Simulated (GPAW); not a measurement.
Here is a GPAW 26.7.0 calculation.

File run.py:

```python
from ase import Atoms
from ase.filters import FrechetCellFilter
from ase.io import write
from ase.optimize import BFGS
from gpaw import GPAW, PW, setup_paths

setup_paths.insert(0, '.')

atoms = Atoms(['Ti', 'Al', 'Al', 'Al'],
              cell=[[3.95567125, 0.0, 0.0],
                    [0.0, 3.95567125, 0.0],
                    [0.0, 0.0, 3.95567125]],
              scaled_positions=[[0.0, 0.0, 0.0],
                                [0.0, 0.5, 0.5],
                                [0.5, 0.0, 0.5],
                                [0.5, 0.5, 0.0]],
              pbc=True)

calc = GPAW(mode=PW(600),
            xc='PBEsol',
            kpts={'size': (7, 7, 7), 'gamma': True},
            occupations={'name': 'fermi-dirac', 'width': 0.05},
            nbands=23,
            convergence={'density': 1e-05, 'forces': 0.0001},
            maxiter=150,
            txt='gpaw.txt')
atoms.calc = calc
opt = BFGS(FrechetCellFilter(atoms), trajectory='relax.traj', logfile='-')
done = opt.run(fmax=0.02, steps=60)
calc.write('gs.gpw')
write('result.traj', atoms)
print('Converged:', done)
print('Cell:', atoms.cell.cellpar().round(4))
print('Volume:', round(atoms.get_volume(), 4))
print(atoms.get_scaled_positions().round(5))
```

Potentials or basis: PAW data sets generated in the run's folder for this functional, pw.

Launch:

```bash
$ gpaw-setup -f PBEsol Al Ti
$ OMP_NUM_THREADS=1 python run.py
```

Question: What does it give for the space group after relaxing (to 0.05 Å)?

Answer: Pm-3m (No. 221).

Question: What does it give for the band gap on the k mesh?

Answer: None (metal or under the smearing width).

Question: Predict the relaxed cell.

Answer: a = 3.950 Å, b = 3.950 Å, c = 3.950 Å, α = 90.00°, β = 90.00°, γ = 90.00°.

Question: Predict the relaxed volume.

Answer: 15.41 Å³/atom.

Final structure:
```cif
data_structure
_symmetry_space_group_name_H-M 'P 1'
_symmetry_Int_Tables_number 1
_cell_length_a 3.9503
_cell_length_b 3.9503
_cell_length_c 3.9503
_cell_angle_alpha 90.000
_cell_angle_beta 90.000
_cell_angle_gamma 90.000
_cell_volume 61.64
loop_
_atom_site_label
_atom_site_type_symbol
_atom_site_fract_x
_atom_site_fract_y
_atom_site_fract_z
_atom_site_occupancy
Ti1 Ti 0.00000 0.00000 0.00000 1
Al1 Al 0.00000 0.50000 0.50000 1
Al2 Al 0.50000 0.00000 0.50000 1
Al3 Al 0.50000 0.50000 0.00000 1
```

Caveat: the real-space grid changes only in steps as the cell moves.

The PBEsol cell relaxation behind this (4 atoms in its input) took 41 s of wall time on one thread of Arm Neoverse V2. The host was shared with other jobs.
